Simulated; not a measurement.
InGaN$_{2}$: moving N off its site

InGaN$_{2}$, P3m1, a = 3.359 Å, c = 5.505 Å. The structure is a Materials Project entry; whether it is the stable form wasn't checked. The program: r2SCAN, PAW, 500 eV, Γ-centred 12×12×6 mesh on 4 atoms, Gaussian smearing 0.05 eV; no spin polarisation.

```yaml
crystal:
  lattice:
    - [3.35937, 0.00000, 0.00000]
    - [-1.67969, 2.90930, 0.00000]
    - [0.00000, 0.00000, 5.50489]
  atoms:
    - { symbol: In, position: [0.00000, 0.00000, 0.99764] }
    - { symbol: Ga, position: [0.66667, 0.33333, 0.49549] }
    - { symbol: N, position: [0.66667, 0.33333, 0.14619] }
    - { symbol: N, position: [0.00000, 0.00000, 0.60229] }
```

Atom 4 (N) moves by x along the unit vector (0.000, 0.000, 1.000), with its periodic images; all else is held. y is the free energy of the cell over the start, F the force along the path summed over the moved atoms.

| x (Å) | y (meV) | F (eV/Å) |
| --- | --- | --- |
| -0.600 | ? | ? |
| -0.400 | 773.1 | 3.17 |
| -0.200 | 233.9 | 2.10 |
| 0.000 | 0.0 | 0.00 |
| 0.400 | 1894.7 | -12.15 |
| 0.600 | 5774.3 | -28.64 |

Task: Fit y = c2 x² + c3 x³ + c4 x⁴ to the energies of the other rows, give the force constant, and predict energy and force of the missing row.

Result: Least squares on the rows shown. y = 6455.0 x² + 8783.4 x³ + 11971 x⁴. The force constant is 2 c2 = 12.9 eV/Å² (for all images moving together, not for a lone atom). The force −dy/dx at the missing row is 8.60 eV/Å (computed 3.79). At x = -0.600 the fit asked for gives 1978.0 meV. The run gave 1472.3 meV, so the fit is 505.7 meV too high, 8.8 % of the span of the series, against an rms of 14.0 meV on the fitted rows. The row lies outside the fitted range. With a term in x⁵ added, a fit to the same known rows (none to spare) predicts 1331.6 meV, so most of the miss is curvature that the known rows already hold.

Cost: 6 runs of about 2.3 core-minutes in all, on AMD EPYC 7R43 (Zen 3) (shared hosts).